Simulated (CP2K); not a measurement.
Runs of CP2K 2026.2 on MnSe. Symmetry: F-43m, No. 216, cubic system. Conventional cell: a = 5.820 Å, b = 5.820 Å, c = 5.820 Å, α = 90.00°, β = 90.00°, γ = 90.00°. Se (site symmetry -43m) has 4 Mn at 2.52 Å as nearest neighbours. Mn (site symmetry -43m) has 4 Se at 2.52 Å as nearest neighbours. 

```csv
level,potentials or basis,smearing,NGRIDS,points a segment of the path (NPOINTS),bands added on the path,CUTOFF of the grids,pressure (GPa),moment (μB)
PBE,"POTENTIAL_UZH Se GTH-PBE-q6, Mn GTH-PBE-q15; TZVP-MOLOPT-PBE-GTH basis",fermi-dirac 0.05 eV,4,10,2,450 Ry,(a),4.95
PBEsol,"POTENTIAL_UZH Se GTH-PBE-q6, Mn GTH-PBE-q15; TZVP-MOLOPT-PBE-GTH basis",fermi-dirac 0.01 eV,5,10,6,450 Ry,1.7,4.92
LDA,"GTH_POTENTIALS Se GTH-PADE-q6, Mn GTH-PADE-q15; TZVP-MOLOPT-PBE-GTH basis",fermi-dirac 0.05 eV,5,10,4,450 Ry,-1.8,4.89
r2SCAN,"POTENTIAL_UZH Se GTH-SCAN-q6, Mn GTH-SCAN-q15; TZVP-MOLOPT-SCAN-GTH basis",fermi-dirac 0.1 eV,5,8,6,675 Ry,4.1,5.00
```

Alike in all rows: task band structure; spin collinear, ferromagnetic start; cell as given; k mesh 8 × 8 × 8.

**Question.** Fill in the values left out.

**Answer.** (a) 4.3.

Caveats: the basis of atomic orbitals isn't converged, which shifts pressures, moduli and gaps; a cell with one magnetic atom can't hold antiferromagnetic order, which such compounds often take; the potentials were made for another functional, which shifts forces and pressure (some runs).

Wall times with 2 atoms in the input: LDA band structure, 65 s; PBEsol band structure, 73 s; PBE band structure, 78 s; r2SCAN band structure, 2.1 min. They ran on 2 threads of Intel Xeon 6975P-C (Granite Rapids). Launch command: `OMP_NUM_THREADS=2 cp2k.psmp -i mnse_bands.inp -o mnse_bands.out`. The times give a sense of scale, and aren't a controlled comparison. The hosts were shared with other jobs, which can slow a run.
